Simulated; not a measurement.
# CuO (Tenorite) (Cc): further runs

The runs below take CuO (Tenorite) through single point, equation of state, with LDA.

All numbers are computed with an electronic-structure code; they aren't measurements. Logs are shortened: lines on timing, memory, paths and dates and some standing lists are left out, and cuts for length are marked.

## (1) The structure

The structure is monoclinic, space group Cc (No. 9). Conventional cell: a = 4.689 Å, b = 3.427 Å, c = 5.132 Å, α = 90.00°, β = 99.65°, γ = 90.00°. Cu (site symmetry 1) has 4 O at 1.91 to 2.02 Å as nearest neighbours. O (site symmetry 1) is surrounded by 4 Cu at 1.91 to 2.02 Å.

## (2) Single point, LDA, 9.55 Å³/atom (volume scaled by 0.94)

Input file input.yaml:

```yaml
crystal:
  lattice:
    - [2.2967865698, -1.6784228387, 0.0]
    - [2.2967865698, 1.6784228387, 0.0]
    - [-0.8429870921, 0.0, 4.9561536082]
  atoms:
    - { symbol: Cu, position: [0.4968, 0.0032, 0.5] }
    - { symbol: Cu, position: [0.0032, 0.4968, 0.0] }
    - { symbol: O, position: [0.4056, 0.5714, 0.7537] }
    - { symbol: O, position: [0.5714, 0.4056, 0.2537] }
kpoints:
  mp_grid: { grid: [10, 10, 5] }
scf:
  occupations: { method: fermi_dirac, width: 0.05 }
hamiltonian:
  xc: lda
  pseudopotentials: { kind: all_electron, lapw: { basis_error: 0.002 } }
output:
  forces: true
  stress: true
  eigenvalues: true
```

Potentials or basis: all-electron LAPW, scalar-relativistic.

Command:

```console
$ dft run input.yaml --threads 2 --pin off --max-ram 8192MiB --backend cpu --events-out ev --progress --plain --runs-dir out
```

The program printed:

```text
Warning: RAYON_NUM_THREADS=2 ignored (pool sized by the plan → 2); use --threads N
LAPW: plane waves up to 10.813 Å⁻¹, error target 2.0e-3 eV per atom; small_component_spin mean_spin; O in spheres of 0.834 Å, 8 of its electrons in bands, Dirac shells []; Cu in spheres of 1.035 Å, 19 of its electrons in bands, Dirac shells [] (how accurate: hamiltonian.pseudopotentials.lapw.basis_error, Limitations)
Engine: dft, x86_64-unknown-linux-gnu
Pseudopotentials: kind: all_electron
Pseudopotential: Cu, LAPW, valence charge 19, lapw/all_electron/scalar/gaussian/Cu, Koelling and Harmon's equation, gaussian nucleus
Pseudopotential: O, LAPW, valence charge 8, lapw/all_electron/scalar/gaussian/O, Koelling and Harmon's equation, gaussian nucleus
Functional definition: SPW92
  exchange = slater_x
  correlation = pw_c
Crystal: 4 atoms, lattice volume = 38.212 Å³
Basis set: ecut = 445.4384353378208 eV, 817 PW (Γ), exchange–correlation at level 2
Bands: 33, of which v1, the nominal top of the filled ones, is band 27 counted from 1 (26 counted from 0)
Symmetry: 2 space group operations
Space group: Cc (ITA 9), of the structure as read, at distance tolerance 3.4e-5 Å
k-points: 141 of 500 (time reversal used)
Non-local potential: Cu, projectors of the file, none
Non-local potential: O, projectors of the file, none
Initial density: superposition of atomic densities (chi_scale 0.1, normalization cell, long waves kept (reshape's long-wave potential 0.00 eV rms))
Initial wavefunctions: plane waves of lowest kinetic energy (no species holds an atomic orbital)
Functional: x = slater, c = lda
iter 1 solved again at ethr=2.19e-2 eV; its pass at ethr=1.00e-1 eV (dr2=1.18e1 eV) is discarded
SCF iter   1: F=—  HF=-94005.512054 eV  |F-HF|=—  |Δ(HF+E_count)|=         —  Δρ=1.70e-1  dr2=1.19e1  ethr=2.19e-2  ⟨swp⟩=2.0  Hψ=30393  notcnv=0
preconditioner: auto → Kerker (q_TF=auto, 2.890 Å⁻¹)  [metal: Δε(μ)=0.002 eV  Ē_g=12.328 eV  σ=0.050 eV  W_gap=0.01  n_scr=20 (ndim 8)  ℏωp=35.0 eV  f_vac=0.000  D(μ)=3.62/eV (n_scr^D=42)]
SCF iter   2: F=—  HF=-94005.634392 eV  |F-HF|=—  |Δ(HF+E_count)|=   1.22e-1  Δρ=8.84e-2  dr2=2.37e0  ethr=2.19e-2  ⟨swp⟩=2.9  Hψ=14255  notcnv=0
SCF iter   3: F=—  HF=-93999.798051 eV  |F-HF|=—  |Δ(HF+E_count)|=    5.84e0  Δρ=3.57e-2  dr2=6.15e-1  ethr=4.39e-3  ⟨swp⟩=3.0  Hψ=15296  notcnv=0
SCF iter   4: F=—  HF=-93999.610233 eV  |F-HF|=—  |Δ(HF+E_count)|=         —  Δρ=1.61e-2  dr2=1.31e-1  ethr=1.14e-3  ⟨swp⟩=2.0  Hψ=14241  notcnv=0
the basis was enlarged: its passes take 336.4 KiB over the memory plan, 2 of 2 planned eigensolver slots
iter 5 solved again at ethr=8.89e-6 eV; its pass at ethr=2.42e-4 eV (dr2=4.80e-3 eV) is discarded
SCF iter   5: F=—  HF=-93999.574542 eV  |F-HF|=—  |Δ(HF+E_count)|=   3.57e-2  Δρ=4.34e-3  dr2=4.80e-3  ethr=8.89e-6  ⟨swp⟩=2.0  Hψ=23772  notcnv=0
SCF iter   6: F=—  HF=-93999.571232 eV  |F-HF|=—  |Δ(HF+E_count)|=   3.31e-3  Δρ=1.39e-3  dr2=4.53e-4  ethr=8.88e-6  ⟨swp⟩=2.0  Hψ=13479  notcnv=0
SCF iter   7: F=—  HF=-93999.571119 eV  |F-HF|=—  |Δ(HF+E_count)|=   1.13e-4  Δρ=4.27e-4  dr2=8.62e-5  ethr=8.40e-7  ⟨swp⟩=2.0  Hψ=13479  notcnv=0
SCF iter   8: F=—  HF=-93999.571097 eV  |F-HF|=—  |Δ(HF+E_count)|=   2.20e-5  Δρ=1.31e-4  dr2=6.67e-6  ethr=1.60e-7  ⟨swp⟩=2.0  Hψ=13481  notcnv=0
SCF iter   9: F=—  HF=-93999.571095 eV  |F-HF|=—  |Δ(HF+E_count)|=   2.62e-6  Δρ=5.00e-5  dr2=1.04e-6  ethr=1.23e-8  ⟨swp⟩=2.0  Hψ=13479  notcnv=0
SCF iter  10: F=-93999.571094 eV  HF=-93999.571094 eV  |F-HF|=4.68e-8  |Δ(HF+E_count)|=   3.47e-7  Δρ=1.03e-5  dr2=3.49e-8  ethr=1.93e-9  ⟨swp⟩=2.0  Hψ=13479  notcnv=0
SCF 1 converged in 10 iterations: F = -93999.571094 eV  dr2 = 3.49e-8
SCF converged after 10 iterations
Free energy (F): -93999.571094 eV
Harris-Foulkes:  -93999.571094 eV  (|F-HF|=4.68e-8)
Internal energy: -93999.552851 eV  (E = F + TS)
E sigma→0 (E₀):  -93999.561972 eV
Entropy (-TS):   -0.018244 eV (-4.561 meV/atom)
Fermi energy:    12.953042 eV
--- Per-component energies (eV) ---
  E_band       = -2783.595607
  E_kinetic    = 95495.290108
  E_xc         = -3978.266120
  E_electrostatic = -185516.576838  (all electrons and nuclei)
  E_smearing   = -0.018244  (= −TS)
  E_closure    = 0.000000  (closes the sum)
  E_atoms      = -93976.276714  (free atoms, spherical and without spin; not in F)
  Σ components = -93999.571094   (vs F -93999.571094, Δ=0.00e0)
  Basis errors (estimates in eV, not in F): energy 8.5e-4 per atom: plane waves 7.9e-4 (4.7e-4 summed), levels above the bands 1.4e-110, relativity 1.0e-8, radial functions 6.1e-5, core shells 2.3e-8; eigenvalues (radial functions only) 1.4e-5; not estimated: angular momenta, meshes, grids; target (lapw.basis_error) 2.0e-3; muffin-tin radii O 0.834 Å, Cu 1.035 Å
--- Forces (eV/Å), atoms counted from 1 ---
  atom   1  Cu    -0.71974081    -0.40491023     0.28100059
  atom   2  Cu    -0.71974081     0.40491023     0.28100059
  atom   3  O      0.71974346    -0.31314898    -0.28099627
  atom   4  O      0.71974346     0.31314898    -0.28099627
  max |Σ_I F_I| component: 8.64e-6 eV/Å
--- Stress (GPa, compression-positive) ---
        1.874874      -0.000000      -2.094530
       -0.000000       3.213056      -0.000000
       -2.094530      -0.000000       1.670599
  P = ⅓ Tr σ = 2.2528 GPa (22.528 kbar)
--- Band table (eV; the first three rows and the last of 141) ---
  k-point 0: bands = ["-489.9566", "-489.9566", "-98.9961", "-98.9951", "-56.9658", "-56.9654", "-56.9381", "-56.9253", "-56.5578", "-56.5571", "-7.3254", "-5.7538", "4.0791", "6.8721", "7.2595", "9.2107", "9.3291", "9.4066", "9.5663", "9.9247", "10.0090", "10.1821", "10.4058", "10.5368", "10.6224", "11.1876", "13.1830", "13.9307", "14.8659", "18.9397", "21.3340", "26.3293", "28.7836"]
  k-point 1: bands = ["-489.9566", "-489.9566", "-98.9960", "-98.9952", "-56.9657", "-56.9654", "-56.9369", "-56.9266", "-56.5577", "-56.5572", "-7.2018", "-5.9401", "4.4968", "6.9644", "7.2844", "8.5609", "8.9671", "9.0573", "9.6879", "9.8444", "10.2027", "10.2544", "10.4744", "10.6842", "10.9445", "11.0736", "13.1326", "13.7672", "15.3948", "18.4768", "22.0963", "26.3647", "28.2529"]
  k-point 2: bands = ["-489.9566", "-489.9566", "-98.9958", "-98.9955", "-56.9656", "-56.9655", "-56.9337", "-56.9298", "-56.5576", "-56.5573", "-6.8578", "-6.3816", "5.6019", "6.9837", "7.2038", "7.4969", "8.5244", "8.5671", "9.8554", "9.9443", "10.2972", "10.3551", "10.4435", "10.6777", "11.2131", "11.3458", "13.0845", "13.3731", "16.4862", "17.5737", "23.7579", "25.6654", "27.2387"]
  k-point 140: bands = ["-489.9566", "-489.9566", "-98.9937", "-98.9935", "-56.9847", "-56.9830", "-56.9313", "-56.9289", "-56.5692", "-56.5680", "-5.6743", "-5.5627", "5.4874", "6.0324", "6.7443", "6.8337", "7.2974", "7.7046", "9.8072", "10.1384", "10.5216", "10.5481", "11.0566", "11.0711", "11.5007", "11.6219", "12.2369", "12.9260", "17.3835", "18.6112", "21.7260", "22.5099", "25.8627"]
```

Run time: 60 s. Hardware: 2 threads of Intel Xeon Platinum 8375C at 2.90GHz (Ice Lake), shared host; peak memory 0.76 GiB.

What came out:

```
Free energy            : -93999.5711 eV
Pressure               : 2.3 GPa
Largest force          : 0.872 eV/Å
Band gap on the k mesh : none (metal or under the smearing width)
```

Caveat: the run has no spin polarisation; semilocal functionals often make such compounds metallic where correlation or magnetic order opens a gap, which also shifts bond lengths.

## (3) Single point, LDA, 9.76 Å³/atom (volume scaled by 0.96)

Edit input.yaml of step 2 so:

```diff
@@ -2,5 +2,5 @@
   lattice:
-    - [2.2967865698, -1.6784228387, 0.0]
-    - [2.2967865698, 1.6784228387, 0.0]
-    - [-0.8429870921, 0.0, 4.9561536082]
+    - [2.312961656, -1.6902431073, 0.0]
+    - [2.312961656, 1.6902431073, 0.0]
+    - [-0.8489238166, 0.0, 4.9910572484]
   atoms:
```

Potentials or basis: all-electron LAPW, scalar-relativistic.

Command:

```console
$ dft run input.yaml --threads 2 --pin off --max-ram 8192MiB --backend cpu --events-out ev --progress --plain --runs-dir out
```

Run time: 59 s. Hardware: 2 threads of Intel Xeon Platinum 8375C at 2.90GHz (Ice Lake), shared host; peak memory 0.73 GiB.

The run converged. Its results:

| Property | Result |
| --- | --- |
| Free energy | -93999.5712 eV |
| Pressure | -2.1 GPa |
| Largest force | 0.811 eV/Å |
| Band gap on the k mesh | none (metal or under the smearing width) |

Caveat: the run has no spin polarisation; semilocal functionals often make such compounds metallic where correlation or magnetic order opens a gap, which also shifts bond lengths.

## (4) Single point, LDA, 9.96 Å³/atom (volume scaled by 0.98)

Edit input.yaml of step 3 so:

```diff
@@ -2,5 +2,5 @@
   lattice:
-    - [2.312961656, -1.6902431073, 0.0]
-    - [2.312961656, 1.6902431073, 0.0]
-    - [-0.8489238166, 0.0, 4.9910572484]
+    - [2.3289136198, -1.7019003246, 0.0]
+    - [2.3289136198, 1.7019003246, 0.0]
+    - [-0.8547786486, 0.0, 5.0254794206]
   atoms:
```

Command:

```console
$ dft run input.yaml --threads 2 --pin off --max-ram 8192MiB --backend cpu --events-out ev --progress --plain --runs-dir out
```

Wall time 58 s (2 threads of Intel Xeon Platinum 8375C at 2.90GHz (Ice Lake), shared host); peak memory 0.76 GiB.

Results (log left out):

```
Free energy            : -93999.5505 eV
Pressure               : -6.0 GPa
Largest force          : 0.797 eV/Å
Band gap on the k mesh : none (metal or under the smearing width)
```

Caveat: the run has no spin polarisation; semilocal functionals often make such compounds metallic where correlation or magnetic order opens a gap, which also shifts bond lengths.

## (5) Single point, LDA, 10.16 Å³/atom

Edit input.yaml of step 4 so:

```diff
@@ -2,5 +2,5 @@
   lattice:
-    - [2.3289136198, -1.7019003246, 0.0]
-    - [2.3289136198, 1.7019003246, 0.0]
-    - [-0.8547786486, 0.0, 5.0254794206]
+    - [2.34465, -1.7134, 0.0]
+    - [2.34465, 1.7134, 0.0]
+    - [-0.8605543552, 0.0, 5.0594363927]
   atoms:
```

Command:

```console
$ dft run input.yaml --threads 2 --pin off --max-ram 8192MiB --backend cpu --events-out ev --progress --plain --runs-dir out
```

Wall time 62 s (2 threads of Intel Xeon Platinum 8375C at 2.90GHz (Ice Lake), shared host); peak memory 0.75 GiB.

The run converged. Its results:

* Free energy: -93999.5112 eV
* Pressure: -9.4 GPa
* Largest force: 0.792 eV/Å
* Band gap on the k mesh: none (metal or under the smearing width)

Caveat: the run has no spin polarisation; semilocal functionals often make such compounds metallic where correlation or magnetic order opens a gap, which also shifts bond lengths.

## (6) Single point, LDA, 10.37 Å³/atom (volume scaled by 1.02)

Edit input.yaml of step 5 so:

```diff
@@ -2,5 +2,5 @@
   lattice:
-    - [2.34465, -1.7134, 0.0]
-    - [2.34465, 1.7134, 0.0]
-    - [-0.8605543552, 0.0, 5.0594363927]
+    - [2.360177936, -1.7247473506, 0.0]
+    - [2.360177936, 1.7247473506, 0.0]
+    - [-0.8662535568, 0.0, 5.0929435705]
   atoms:
```

Potentials or basis: all-electron LAPW, scalar-relativistic.

Command:

```console
$ dft run input.yaml --threads 2 --pin off --max-ram 8192MiB --backend cpu --events-out ev --progress --plain --runs-dir out
```

Wall time 61 s (2 threads of Intel Xeon Platinum 8375C at 2.90GHz (Ice Lake), shared host); peak memory 0.76 GiB.

Results (log left out):

* Free energy: -93999.4555 eV
* Pressure: -12.5 GPa
* Largest force: 0.793 eV/Å
* Band gap on the k mesh: none (metal or under the smearing width)

Caveat: the run has no spin polarisation; semilocal functionals often make such compounds metallic where correlation or magnetic order opens a gap, which also shifts bond lengths.

## (7) Single point, LDA, 10.57 Å³/atom (volume scaled by 1.04)

Edit input.yaml of step 6 so:

```diff
@@ -2,5 +2,5 @@
   lattice:
-    - [2.360177936, -1.7247473506, 0.0]
-    - [2.360177936, 1.7247473506, 0.0]
-    - [-0.8662535568, 0.0, 5.0929435705]
+    - [2.3755041962, -1.7359473225, 0.0]
+    - [2.3755041962, 1.7359473225, 0.0]
+    - [-0.8718787375, 0.0, 5.1260155593]
   atoms:
```

Command:

```console
$ dft run input.yaml --threads 2 --pin off --max-ram 8192MiB --backend cpu --events-out ev --progress --plain --runs-dir out
```

Run time: 62 s. Hardware: 2 threads of Intel Xeon Platinum 8375C at 2.90GHz (Ice Lake), shared host; peak memory 0.75 GiB.

Results (log left out):

* Free energy: -93999.3852 eV
* Pressure: -15.2 GPa
* Largest force: 0.799 eV/Å
* Band gap on the k mesh: none (metal or under the smearing width)

Caveat: the run has no spin polarisation; semilocal functionals often make such compounds metallic where correlation or magnetic order opens a gap, which also shifts bond lengths.

## (8) Single point, LDA, 10.77 Å³/atom (volume scaled by 1.06)

Edit input.yaml of step 7 so:

```diff
@@ -2,5 +2,5 @@
   lattice:
-    - [2.3755041962, -1.7359473225, 0.0]
-    - [2.3755041962, 1.7359473225, 0.0]
-    - [-0.8718787375, 0.0, 5.1260155593]
+    - [2.3906352041, -1.7470046099, 0.0]
+    - [2.3906352041, 1.7470046099, 0.0]
+    - [-0.877432255, 0.0, 5.1586662202]
   atoms:
```

Command:

```console
$ dft run input.yaml --threads 2 --pin off --max-ram 8192MiB --backend cpu --events-out ev --progress --plain --runs-dir out
```

It took 68 s on 2 threads of Intel Xeon Platinum 8375C at 2.90GHz (Ice Lake), shared host; peak memory 0.76 GiB.

Results (log left out):

| Property | Result |
| --- | --- |
| Free energy | -93999.3019 eV |
| Pressure | -17.6 GPa |
| Largest force | 0.809 eV/Å |
| Band gap on the k mesh | none (metal or under the smearing width) |

Caveat: the run has no spin polarisation; semilocal functionals often make such compounds metallic where correlation or magnetic order opens a gap, which also shifts bond lengths.

## (9) Equation of state, LDA

Potentials or basis: all-electron LAPW, scalar-relativistic.

No new run: the results of the series are fitted here.

What came out:

- Equilibrium volume: 9.65 Å³/atom
- Bulk modulus at fixed shape and positions: 207 GPa
- Pressure derivative of the bulk modulus: 4.7

Energy against volume, from the lowest point:
| volume (Å³/atom) | energy (meV/atom) |
| --- | --- |
| 9.553 | 0.03 |
| 9.756 | 0.00 |
| 9.959 | 5.19 |
| 10.163 | 15.01 |
| 10.366 | 28.94 |
| 10.569 | 46.52 |
| 10.772 | 67.32 |

Caveat: the cell was scaled at fixed shape and fractional positions, which overstates the stiffness of a crystal with free parameters, most of all of layers and chains; the run has no spin polarisation.
